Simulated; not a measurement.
Predict the output of the script below (Python API).

Contents of `cu3as.xyz`:
```text
4
Lattice="3.70290901 0.0 0.0 0.0 3.70290901 0.0 0.0 0.0 3.70290901" Properties=species:S:1:pos:R:3 pbc="T T T"
Cu    0.00000000    1.85145450    1.85145450
Cu    1.85145450    0.00000000    1.85145450
Cu    1.85145450    1.85145450    0.00000000
As    0.00000000    0.00000000    0.00000000
```

`fatbands_cu3as.py`
```python
from pathlib import Path
import sys

import dft as az
import pandas as pd

cu3as = az.Crystal.from_extxyz("cu3as.xyz")

points = {"G": (0.0, 0.0, 0.0), "X": (0.0, 0.5, 0.0), "M": (0.5, 0.5, 0.0), "R": (0.5, 0.5, 0.5)}
setup = (
    cu3as.calculation()
    .functional("lda")
    .basis(16 * az.Ha)
    .kpoints(7)
    .occupations("fermi_dirac", width=0.15)
    .scf(tolerance=1e-08, max_iterations=50)
    .band_structure(list(points.values()), intervals=1)
    .fat_bands()
)
try:
    outcome = setup.run()
except az.NonConvergedError as error:
    sys.exit(f"no convergence: {error}")
except az.RefusalError as error:
    sys.exit(f"input refused: {error}")
data = outcome.report
file = Path(outcome.write_results("results")) / "fatbands.tsv"
names = file.read_text().splitlines()[0].lstrip("# ").split("\t")
table = pd.read_csv(file, sep="\t", comment="#", names=names)
near = table[table.e_minus_ef.abs() < 3]
for ik, label in enumerate(points):
    print(label)
    for _, row in near[near.ik == ik].iterrows():
        main = row[names[4:]].astype(float).nlargest(2)
        print(f"   band {int(row.band):3d} {row.e_minus_ef:7.3f} eV  " + ", ".join(f"{k} {v:.2f}" for k, v in main.items()))
```

```console
$ python fatbands_cu3as.py
G
   band  24  -2.884 eV  cu2_l2_3D 0.67, cu1_l2_3D 0.23
   band  25  -2.884 eV  cu1_l2_3D 0.53, cu0_l2_3D 0.26
   band  26  -2.884 eV  cu0_l2_3D 0.64, cu1_l2_3D 0.24
   band  27  -2.596 eV  as3_l1_4P 0.91, cu2_l1_3P 0.00
   band  28  -2.596 eV  as3_l1_4P 0.91, cu1_l1_3P 0.00
   band  29  -2.596 eV  as3_l1_4P 0.91, cu1_l1_3P 0.00
   band  30  -2.323 eV  cu1_l2_3D 0.56, cu2_l2_3D 0.36
   band  31  -2.323 eV  cu0_l2_3D 0.59, cu2_l2_3D 0.31
   band  32  -2.053 eV  cu0_l2_3D 0.33, cu1_l2_3D 0.33
   band  33  -1.865 eV  cu0_l2_3D 0.45, cu1_l2_3D 0.36
   band  34  -1.865 eV  cu0_l2_3D 0.50, cu2_l2_3D 0.35
   band  35  -1.865 eV  cu1_l2_3D 0.49, cu2_l2_3D 0.46
   band  36  -0.334 eV  as3_l0_4S 0.48, cu0_l0_4S 0.09
X
   band  28  -2.777 eV  cu2_l2_3D 0.54, cu0_l2_3D 0.45
   band  29  -2.777 eV  cu0_l2_3D 0.54, cu2_l2_3D 0.45
   band  30  -2.774 eV  cu1_l2_3D 0.97, cu1_l0_4S 0.02
   band  31  -2.635 eV  cu0_l2_3D 0.49, cu2_l2_3D 0.49
   band  32  -2.279 eV  cu0_l2_3D 0.50, cu2_l2_3D 0.50
   band  33  -1.864 eV  cu0_l2_3D 0.50, cu2_l2_3D 0.50
   band  34   0.777 eV  as3_l1_4P 0.71, cu2_l2_3D 0.17
   band  35   0.777 eV  as3_l1_4P 0.71, cu0_l2_3D 0.17
   band  36   0.868 eV  cu1_l0_4S 0.68, as3_l0_4S 0.29
M
   band  27  -2.886 eV  cu2_l2_3D 1.00, cu0_l1_3P 0.00
   band  28  -2.860 eV  cu1_l2_3D 0.62, cu0_l2_3D 0.38
   band  29  -2.860 eV  cu0_l2_3D 0.62, cu1_l2_3D 0.38
   band  30  -2.703 eV  cu2_l2_3D 0.71, cu2_l0_4S 0.28
   band  31  -2.623 eV  cu0_l2_3D 0.50, cu1_l2_3D 0.50
   band  32  -2.600 eV  cu2_l2_3D 0.91, as3_l0_4S 0.07
   band  33  -2.529 eV  cu0_l2_3D 0.50, cu1_l2_3D 0.50
   band  34  -1.432 eV  cu1_l2_3D 0.42, cu0_l2_3D 0.39
   band  35  -1.432 eV  cu0_l2_3D 0.42, cu1_l2_3D 0.39
   band  36   2.224 eV  as3_l1_4P 0.77, cu0_l2_3D 0.11
R
   band  27  -2.836 eV  cu1_l2_3D 0.55, cu2_l2_3D 0.32
   band  28  -2.836 eV  cu2_l2_3D 0.54, cu1_l2_3D 0.41
   band  29  -2.836 eV  cu0_l2_3D 0.84, cu2_l2_3D 0.13
   band  30  -2.675 eV  cu1_l2_3D 0.60, cu0_l2_3D 0.37
   band  31  -2.675 eV  cu2_l2_3D 0.64, cu0_l2_3D 0.29
   band  32  -2.121 eV  cu0_l2_3D 0.26, cu1_l2_3D 0.26
   band  33  -2.013 eV  cu2_l2_3D 0.36, cu1_l2_3D 0.33
   band  34  -2.013 eV  cu0_l2_3D 0.38, cu2_l2_3D 0.31
   band  35  -2.013 eV  cu1_l2_3D 0.36, cu2_l2_3D 0.33
   band  36  -1.417 eV  cu0_l0_3S 0.00, cu0_l0_4S 0.00
   band  37   1.631 eV  cu2_l0_4S 0.71, cu0_l2_3D 0.10
   band  38   1.631 eV  cu1_l0_4S 0.62, cu0_l0_4S 0.12
   band  39   1.631 eV  cu0_l0_4S 0.64, cu1_l0_4S 0.10
```

Reading the output:
- For a metal this k-point mesh is coarse: on a finer one energies can move by several to tens of meV an atom and pressures by half a GPa or more, differences at one mesh by less.
- This cell is a computed structure, which may not be the phase found in nature.
- Gaps and levels are Kohn-Sham values on a finite set of k-points, without spin-orbit coupling.
- Energies are less the Fermi level and bands count from 0. Only the largest channels are printed, equivalent atoms hold more, and in degenerate sets the split between sites is arbitrary; shells that the potentials lack have no channel.
- Hardware and time: 3.9 s on 1 thread of Arm Neoverse V2, on a shared host, peak memory 0.44 GiB.

(Lines on the test bed's own set-up are left out of the output.)
